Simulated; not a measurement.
## Pressure against volume: MgSe

Space group P6_3mc (No. 186). a = 4.221 Å, b = 4.221 Å, c = 6.817 Å, α = 90.00°, β = 90.00°, γ = 120.00°
```tsv
atom	site	symmetry	x	y	z
Mg	2b	3m.	0.6667	0.3333	0.4983
Se	2b	3m.	0.6667	0.3333	0.8767
```

The runs use the primitive cell with vectors (4.221, 0.000, 0.000), (-2.111, 3.656, 0.000), (0.000, 0.000, 6.817) Å, to which the k mesh refers.

The structure is hexagonal, space group P6_3mc (No. 186). The conventional cell has a = 4.221 Å, b = 4.221 Å, c = 6.817 Å, α = 90.00°, β = 90.00°, γ = 120.00°. Mg (site symmetry 3m) has 4 Se at 2.57 to 2.58 Å as nearest neighbours. Se (site symmetry 3m) has 4 Mg at 2.57 to 2.58 Å as nearest neighbours.

Structure from Materials Project entry mp-1018040 (possibly hypothetical), not relaxed further.

All numbers are computed: DFT, PBE, all-electron LAPW, scalar-relativistic; DFT, PBE, PAW with the program's default frozen-core files, scalar-relativistic.

For LAPW: a Γ-centred 7×7×4 k mesh, Fermi–Dirac smearing of 0.01 eV, basis error target 0.5 meV/atom, no spin polarisation. PAW takes a cutoff of 420 eV at this cell. The runs share mesh, smearing and spin set-up. Plane-wave (PAW) pressures include the program's estimate of the Pulay term.

The cell above is scaled evenly, with fractional coordinates and shape held.

```tsv
V/V(cell)	V (Å³/atom)	P, LAPW (GPa)	P, PAW (GPa)	gap on the k mesh, LAPW (eV)	free energy over the lowest listed, PAW (meV/atom)
0.9400	24.723	4.59	4.59	2.94	29.4
0.9600	25.249	3.32	3.32	2.84	16.5
0.9800	25.775	2.17	2.17	2.75	7.5
0.9900	26.038	1.64	1.63	2.71	4.4
1.0000	26.301	1.13	1.12	2.66	2.1
1.0100	26.564	0.65	0.64	2.62	0.7
1.0200	26.827	0.19	0.18	2.58	0.0
1.0400	27.353	-0.66	-0.67	2.49	0.8
1.0600	27.879	-1.44	-1.44	2.41	4.3
```

Problem. What do Birch–Murnaghan fits to the pressures give?

Solution. LAPW: V0 = 26.94 Å³/atom, B0 = 45 GPa, B0′ = 4.1; PAW: V0 = 26.94 Å³/atom, B0 = 45 GPa, B0′ = 4.1.

PAW's V0 lies -0.01 % from the all-electron value and its B0 0.1 %. With shape and internal coordinates held, B0 is an upper bound to the relaxed modulus.

Timing: 18 timed runs behind this (inputs of 4 atoms) took 5.6 to 73 s of wall time each (median 36 s), on one thread of various Arm Neoverse and Intel Xeon processors. Launch command of the longest: `dft run input.yaml --threads 1 --pin off --max-ram 4096MiB --backend cpu --events-out ev --progress --plain --runs-dir out`. The hosts were shared, and the program was a development build.
